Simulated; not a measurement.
BaMg$_{2}$P$_{2}$ (P-3m1), zone-centre modes

The calculation used an electronic-structure code, DFT LDA, scalar-relativistic, plane waves, PAW. The runs took a 420 eV cutoff, a Γ-centred 9×9×4 mesh and Gaussian smearing (0.05 eV). No spin polarisation.

Reference structure (as given, not relaxed at this level, and it needn't be the usual structure):

```
Ba Mg P
1.0
     4.37428    0.00000    0.00000
    -2.18714    3.78824    0.00000
     0.00000    0.00000    7.62669
Ba Mg P
1 2 2
Direct
  0.00000 0.00000 0.00000
  0.66667 0.33333 0.37814
  0.33333 0.66667 0.62186
  0.66667 0.33333 0.72125
  0.33333 0.66667 0.27875
```

Harmonic modes by finite displacements of 0.02 Å, without the LO–TO term.

At this geometry, is the structure stable against these modes?

Yes: no mode is imaginary beyond 10 cm⁻¹, and only the three translations lie near zero.

List the wavenumbers in cm⁻¹.

0, 0, 0, 92, 92, 134, 142, 142, 247, 267, 269, 269, 278, 278, 298.

Cost: the LDA phonon run behind this took 49 s of wall time on 2 threads (processor not recorded). Command: `dft run input.yaml --threads 2 --pin off --max-ram 2560MiB --backend cpu --events-out ev --progress --plain --runs-dir out`. The program was a development build.
